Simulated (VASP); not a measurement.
Wanted: the native input for a VASP 6.6.1 run.

* Task: relaxation of cell and atoms
* Functional: BLYP
* Potentials or basis: VASP PAW PBE potentials, release 64 (Cs_sv, Mg)
* Cutoff: 600 eV
* k mesh: 5 × 5 × 3
* Occupations: fermi-dirac, width 0.05 eV
* Spin: no spin polarisation
* Further INCAR settings: ALGO = Normal; EDIFF = 1e-07; IBRION = 2; EDIFFG = -0.02; NSW = 60; ISIF = 3

The structure of CsMg3 lies in POSCAR:

```
CsMg3
1.0
    3.7526040000      0.0000000000      0.0000000000
    0.0000000000      4.9007570000      0.0000000000
    0.0000000000      0.0000000000      8.4345170000
Cs Mg
1 3
Direct
    0.5000000000      0.0000000000      0.1375930000
    0.5000000000      0.5000000000      0.7490380000
    0.0000000000      0.5000000000      0.4491800000
    0.0000000000      0.0000000000      0.6641890000
```

The cell comes from a database or a generator and needn't be the stable form of this composition.

The input as run:

INCAR

```
SYSTEM = CsMg3
PREC = Accurate
ENCUT = 600
EDIFF = 1E-7
ISMEAR = -1
SIGMA = 0.05
LREAL = .False.
LASPH = .True.
NELM = 60
ALGO = Normal
ISIF = 3
LWAVE = .False.
LCHARG = .False.
GGA = B5
ALDAX = 1.0
AGGAX = 1.0
AGGAC = 1.0
ALDAC = 0.0
IBRION = 2
NSW = 60
EDIFFG = -0.02
```

KPOINTS

```
Automatic mesh
0
Gamma
  5 5 3
  0 0 0
```

Potentials or basis: VASP PAW PBE potentials, release 64 (Cs_sv, Mg).

Command:

```sh
$ cat potpaw_PBE.64/Cs_sv/POTCAR potpaw_PBE.64/Mg/POTCAR > POTCAR
$ mpirun -np 1 vasp_std > vasp.out
```

Results of the run:

```
Relaxed volume                         : 42.08 Å³/atom
Relaxed cell                           : a = 3.832 Å, b = 5.171 Å, c = 8.493 Å, α = 90.00°, β = 90.00°, γ = 90.00°
Space group after relaxing (to 0.05 Å) : Pmm2 (No. 25)
Energy gained by relaxing              : 12.8 meV/atom
Ionic steps                            : 8
Pressure after relaxing                : 0.0 GPa
Largest force after relaxing           : 0.018 eV/Å
Band gap on the k mesh                 : none (metal or under the smearing width)
```

Caveat: the PAW data sets were made with another functional, which shifts forces and pressure a little.

Wall time 3.5 min on 1 thread of Intel(R) Xeon(R) 6975P-C (Granite Rapids), with other jobs on the host, peak memory 0.3 GiB.
